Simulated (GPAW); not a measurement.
The system is Mn3Si.

```
Mn Si
1.0
     0.00000    2.86100    2.86100
     2.86100    0.00000    2.86100
     2.86100    2.86100    0.00000
Mn Si
3 1
Direct
  0.75000 0.75000 0.75000
  0.25000 0.25000 0.25000
  0.50000 0.50000 0.50000
  0.00000 0.00000 0.00000
```

* Program: GPAW 26.7.0
* Task: single point
* Functional: PBEsol
* Potentials or basis: PAW data sets generated in the run's folder for this functional
* Cutoff: 600 eV
* Basis: pw
* k mesh: 8 × 8 × 8
* Occupations: fermi-dirac, width 0.05 eV
* Spin: collinear spin, ferromagnetic start
* Starting moments: [4.0, 4.0, 4.0, 0.0] μB

On this cell: pressure -14.3 GPa; largest force zero by symmetry; net moment 1.01 μB per cell; site moments Mn -0.81, +2.55; Si +0.04 μB; band gap on the k mesh none (metal or under the smearing width).

The same run follows on a disturbed copy (atoms moved at random, drawn with an rms of 0.05 Å):

```
Mn Si
1.0
     0.00000    2.86100    2.86100
     2.86100    0.00000    2.86100
     2.86100    2.86100    0.00000
Mn Si
3 1
Cartesian
  4.3320 4.2528 4.3399
  1.4057 1.4756 1.4636
  2.8052 2.9087 2.8210
  -0.0313 -0.0319 0.0154
```

Question: What does the disturbed cell give?

Answer: The energy (extrapolated to zero smearing) moves by +24.8 meV/atom; pressure -13.5 GPa; largest force 1.148 eV/Å; net moment 1.01 μB per cell; site moments Mn -0.78, -0.79, +2.49; Si +0.04 μB; band gap on the k mesh none (metal or under the smearing width).

Forces on the atoms (eV/Å):
```
Mn  -0.833  0.641 -0.461
Mn   0.217 -0.671 -0.161
Mn   0.388 -0.364  0.526
Si   0.228  0.393  0.096
```

Stress tensor (GPa, compression positive):
```
-13.63  -0.02   0.56
 -0.02 -13.27  -0.34
  0.56  -0.34 -13.66
```

Run times: of two timed runs behind this (PBEsol single point; inputs of 4 atoms), the shorter took 4 min of wall time and the longer 11 min, on 1 to 4 threads or MPI ranks of Arm Neoverse V1 or Arm Neoverse V2. The hosts were shared, so the times are rough.
